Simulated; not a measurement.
# Two inputs for SrPd3O4

Cell: a Materials Project structure (computed, not necessarily an observed phase), atoms as given.

```cif
data_structure
_symmetry_space_group_name_H-M 'P 1'
_symmetry_Int_Tables_number 1
_cell_length_a 5.8497
_cell_length_b 5.8497
_cell_length_c 5.8497
_cell_angle_alpha 90.000
_cell_angle_beta 90.000
_cell_angle_gamma 90.000
_cell_volume 200.17
loop_
_atom_site_label
_atom_site_type_symbol
_atom_site_fract_x
_atom_site_fract_y
_atom_site_fract_z
_atom_site_occupancy
Sr1 Sr 0.50000 0.50000 0.50000 1
Sr2 Sr 0.00000 0.00000 0.00000 1
Pd3 Pd 0.75000 0.00000 0.50000 1
Pd4 Pd 0.00000 0.50000 0.25000 1
Pd5 Pd 0.00000 0.50000 0.75000 1
Pd6 Pd 0.25000 0.00000 0.50000 1
Pd7 Pd 0.50000 0.75000 0.00000 1
Pd8 Pd 0.50000 0.25000 0.00000 1
O9 O 0.75000 0.25000 0.25000 1
O10 O 0.25000 0.25000 0.75000 1
O11 O 0.25000 0.75000 0.25000 1
O12 O 0.75000 0.75000 0.75000 1
O13 O 0.25000 0.25000 0.25000 1
O14 O 0.75000 0.75000 0.25000 1
O15 O 0.75000 0.25000 0.75000 1
O16 O 0.25000 0.75000 0.75000 1
```

Sites (sets of like atoms) are named by element and the number of their first atom in this list.

Reference run. The numbers come from a DFT calculation (PBE, plane waves and PAW, scalar-relativistic, 420 eV cutoff, Γ-centred 6×6×6 k-points, Fermi–Dirac smearing 0.05 eV).

Q: The input is changed as follows: `kpoints.mp_grid.shift`: not typed → [0.5, 0.5, 0.5]. What happens to V_zz (10²¹ V/m²) and η?

A: 

```tsv
site	atom	V_zz reference	η reference	V_zz changed	η changed
Pd	3	-8.40	0.00	-8.49	0.00
O	9	-14.17	0.00	-14.16	0.00
```

The largest change of V_zz is on Pd, from -8.40 to -8.49. In per cent, |V_zz| changes by +1 on Pd, 0 on O (all sites that start above 2). Sites without a gradient aren't listed. SCF iterations: 8 and 8.

On the reference run: The run finds no gap above 0.1 eV (a metal, or nearly one), so the gradients can move by 10 % or more with the k-mesh. Without spin–orbit coupling (the program notes it for Pd) the gradients can shift by some per cent, and by up to a factor of two, as the program warns. With these PAW files V_zz is typically within 2 to 3 % of all-electron values, but misses above 10 % occur on Pd. Semilocal functionals make gaps too small and can close them, so the real compound need not be a metal.

Timing: of two timed runs behind this (inputs of 16 atoms), the shorter took 11 s of wall time and the longer 20 s, on one thread of Intel Xeon 6975P-C (Granite Rapids). Launch command: `dft run input.yaml --threads 1 --pin off --max-ram 2560MiB --backend cpu --events-out ev --progress --plain --runs-dir out`. The hosts were shared, so the times are rough. The program was a development build.
